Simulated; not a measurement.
# Zr2Ni, a database entry at a rescaled volume

```xyz
6
Lattice="0.0000 0.0000 5.2735 3.2486 -3.2486 2.6368 3.2486 3.2486 -2.6368" Properties=species:S:1:pos:R:3 pbc="T T T"
Zr    4.3148    1.0662    2.6368
Zr    2.1824    1.0662    0.0000
Zr    2.1824   -1.0662    2.6368
Zr    4.3148   -1.0662    5.2735
Ni    0.0000    0.0000    1.3184
Ni    0.0000    0.0000    3.9551
```

Level: PBE, no spin polarisation; 420 eV; 8×8×8 Γ-centred mesh; fermi-dirac occupations (width 0.1 eV); the program, fixed geometry.

Where is the largest force?

The largest is on Zr2 (and as large on other atoms): 0.08 eV/Å, components (0.06, -0.06, 0.00). It makes 107° with the line to a nearest neighbour, Ni6 at 2.76 Å.

What does the stress say?

The pressure is -0.3 GPa (compression positive), so with the atoms held at these fractions the cell is close to zero pressure.

What do density and ELF say about some of the short contacts?

Ni–Ni at 2.64 Å: least valence density 0.29 e/Å³ and ELF 0.37 there. Zr–Ni at 2.76 Å: least valence density 0.26 e/Å³ and ELF 0.22 there. Zr–Zr at 3.02 Å: least valence density 0.19 e/Å³ and ELF 0.14 there. Both are smooth PAW fields, read partly inside the augmentation spheres.

Is there a gap?

It is a metal, with about 6.6 states/eV a cell as the mean within 0.25 eV of the Fermi level, mostly Zr d (71 %) and Ni d (13 %).

Origin: a database entry at a rescaled volume. Caveats: no spin polarisation, so a magnetic state may lie lower.

The run behind this (6 atoms in its input) took 48 s (wall time) on one thread of Intel Xeon Platinum 8375C (Ice Lake), with a peak memory of 0.64 GiB. The command was `dft run input.yaml --threads 1 --pin off --max-ram 2560MiB --backend cpu --events-out ev --progress --plain --runs-dir out`. The host was shared, and the program was a development build.
